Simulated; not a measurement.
# ¹³³Cs fingerprints of the forms of CsB3H8

Method: Kohn–Sham DFT, PBE, plane waves and PAW, scalar-relativistic, 420 eV cutoff. Q(¹³³Cs) = -3.430 mb, I = 7/2. The cells come from the COD and the Materials Project (computed, not necessarily observed phases), with the atoms as given or relaxed (PBE, cell held). Forces reach 0.2 eV/Å in them. Spin–orbit coupling is left out, which moves gradients at and beside heavy atoms (Cs) by some per cent and at some sites by far more.

Question: A calculated ¹³³Cs parameter set reads: |C_Q| = 0.066 MHz, η = 0.12. Which structure does it belong to?
A.
CsB3H8
Space group Ama2 (No. 40); a = 9.4976, b = 8.8734, c = 7.6175 Å.

| site | Wyckoff | site symmetry | x | y | z |
| --- | --- | --- | --- | --- | --- |
| Cs | 4b | m.. | 0.7500 | 0.6746 | 0.5014 |
| B3 | 8c | 1 | 0.8446 | 0.2761 | 0.4964 |
| B7 | 4b | m.. | 0.7500 | 0.1052 | 0.4999 |
| H9 | 8c | 1 | 0.6124 | 0.3359 | 0.6297 |
| H13 | 8c | 1 | 0.6125 | 0.3300 | 0.3599 |
| H17 | 4b | m.. | 0.7500 | 0.0298 | 0.3678 |
| H19 | 4b | m.. | 0.7500 | 0.0318 | 0.6347 |
| H21 | 8c | 1 | 0.5994 | 0.1466 | 0.4996 |
B.
CsB3H8
Space group Cmcm (No. 63). a = 7.430 Å, b = 8.669 Å, c = 8.872 Å, α = 90.00°, β = 90.00°, γ = 90.00°
```tsv
atom	site	symmetry	x	y	z
Cs	4c	m2m	0.0000	0.3238	0.7500
B	8f	m..	0.0000	0.7232	0.6486
B	4c	m2m	0.0000	0.8994	0.7500
H	8f	m..	0.0000	0.8564	0.9103
H	16h	1	0.8625	0.6660	0.8985
H	8g	..m	0.8639	0.9757	0.7500
```

Answer: B. CsB3H8 in Cmcm gives |C_Q| = 0.066 MHz, η = 0.12; there Cs has 18 H at 3.01–3.41 Å. CsB3H8 in Ama2 gives |C_Q| = 0.150 MHz, η = 0.54; there Cs has 18 H at 3.07–3.68 Å; also 2 B at 3.65 Å.

Of two timed runs behind this (inputs of 24 atoms), the shorter took 50 s of wall time and the longer 98 s, on one thread of Arm Neoverse V2 or Intel Xeon 6975P-C (Granite Rapids). Launch command: `dft run input.yaml --threads 1 --pin off --max-ram 2560MiB --backend cpu --events-out ev --progress --plain --runs-dir out`. The hosts were shared, so the times are rough. The program was a development build.
